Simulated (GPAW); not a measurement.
Runs of GPAW 26.7.0 on Te2Mo. It takes space group P6_3/mmc (No. 194, hexagonal). Conventional cell: a = 3.518 Å, b = 3.518 Å, c = 13.974 Å, α = 90.00°, β = 90.00°, γ = 120.00°. Te (site symmetry 3m) is surrounded by 3 Mo at 2.72 Å. Around Mo (site symmetry -6m2) lie 6 Te at 2.72 Å. 

```csv
task,level,potentials or basis,spin,cell,band path,band points,spin axis theta (degrees),spin axis phi (degrees),eigensolver,gap on the mesh (eV),pressure (GPa),largest force (eV/Å)
band structure,LDA,"PAW data sets generated in the run's folder for this functional, pw",off,as given,"GMKGALHA,LM,KH",60,-,-,-,(b),-3.8,0.39
band structure,LDA,"the program's PAW data sets (release 1.2.1) made for this functional, pw","SOC, no magnetisation",as given,"GMKGALHA,LM,KH",80,90,45,-,0.66,-3.8,0.39
band structure,C09-vdW,"GPAW PAW data sets (gpaw-data 1.2.1), pw","SOC, no magnetisation",as given,"GMKGALHA,LM,KH",100,90,45,-,0.66,-,0.14
band structure,M06-L,"GPAW PAW data sets (gpaw-data 1.2.1), pw","SOC, no magnetisation",as given,"GMKGALHA,LM,KH",60,90,0,-,0.66,(a),0.26
relaxation of cell and atoms,BLYP+D3,"PAW data sets generated in the run's folder for this functional, pw",off,relaxed to 2 GPa,-,-,-,-,davidson,0.63,2.0,-
band structure,BP86,"PAW data sets generated in the run's folder for this functional, pw","SOC, no magnetisation",as given,"GMKGALHA,LM,KH",80,90,45,-,0.70,3.1,0.09
relaxation of cell and atoms,PW91,"PAW data sets generated in the run's folder for this functional, pw",off,relaxed,-,-,-,-,-,0.97,0.0,-
```

Alike in all rows: k mesh 5 × 5 × 2; cutoff (eV) 600; smearing fermi-dirac 0.05 eV; the mesh is coarse, so values aren't converged.

Problem. Fill in the values left out.

Solution. (a) 0.6; (b) 0.68.

Caveats: spin-orbit coupling was added after a scalar SCF, so levels and gaps hold it while energy, forces, pressure and moments don't (some runs); this program's spin-orbit splittings come out too wide for heavy elements (some runs); spin-orbit coupling is left out, which moves the levels of the heavy elements (some runs); the PAW data sets were made with another functional, which shifts forces and pressure a little (some runs); the real-space grid changes only in steps as the cell moves (some runs); an odd mesh through Γ misses points on the zone boundary, where band edges often lie (some runs); this functional lacks dispersion, which binds the layers, so the pressure and a relaxed spacing across them are unreliable (some runs).

A k mesh can miss the band edges, and rows without SOC leave out spin-orbit coupling on Mo, Te.

Runs at the PBE level aren't shown here.

Wall time of the runs with 6 atoms in the input: LDA band structure (2 runs), 2.8 to 3.4 min each; BP86 band structure, 3.6 min; C09-vdW band structure, 5.5 min; BLYP+D3 cell relaxation, 6.6 min; M06-L band structure, 8.1 min; PW91 cell relaxation, 12 min. They ran on one thread of Arm Neoverse V2 or Intel Xeon Platinum 8488C (Sapphire Rapids). This isn't a like-for-like benchmark. The hosts were shared with other jobs.
